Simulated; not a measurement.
MnSe:

```
CELL_PARAMETERS angstrom
0.00000 2.73429 2.73429
2.73429 0.00000 2.73429
2.73429 2.73429 0.00000
ATOMIC_POSITIONS crystal
Se 0.50000 0.50000 0.50000
Mn 0.00000 0.00000 0.00000
```

The cell is a database's computed one.

```yaml
Program: an electronic-structure code
Task: relaxation of cell and atoms
Functional: revPBE
Dispersion: D4
Potentials_or_basis: built-in PAW
Cutoff: "420 eV (not typed: the program's choice for these potentials)"
k_mesh: 8 × 8 × 8
Occupations: fermi-dirac, width 0.05 eV
Spin: collinear spin, ferromagnetic start
Starting_moments: "[0.0, 4.0] μB"
```

At the start: volume 20.44 Å³/atom.

**Question.** How do energy, volume and symmetry change on relaxing?

**Answer.** It ends after 5 steps and the volume is 18.48 Å³/atom (-9.6 %); space group Fm-3m (No. 225, to 0.05 Å); moment 4.61 μB per cell.

The path:
```csv
step,energy change (eV),largest force (eV/Å),volume (Å³)
1,0.0000,0.0000,40.89
2,-0.0788,0.0000,36.41
3,-0.0803,0.0000,37.00
4,-0.0803,0.0000,36.96
5,-0.0790,0.0000,36.96
```

Final structure:
```
Se Mn
1.0
     0.00000    2.64380    2.64380
     2.64380    0.00000    2.64380
     2.64380    2.64380    0.00000
Se Mn
1 1
Direct
  0.50000 0.50000 0.50000
  0.00000 0.00000 0.00000
```

Caveat: the plane-wave basis is chosen anew once the cell has moved, so the energies of steps on either side of that aren't comparable; a cell with one magnetic atom can't hold antiferromagnetic order, which such compounds often take; pairwise dispersion overbinds metals, which lowers pressure and volume; the PAW data sets come from PBE, with cores solved anew for the run's functional, which leaves a small shift of forces and pressure.

Run time: the revPBE+D4 cell relaxation behind this (2 atoms in its input) took 9 s of wall time on 2 threads of Intel Xeon Platinum 8259CL (Skylake/Cascade Lake), with a peak memory of 0.44 GiB. Launch command: `dft run input.yaml --threads 2 --pin off --max-ram 5632MiB --backend cpu --events-out ev --progress --plain --runs-dir out`. The host was shared, and the program was a development build.
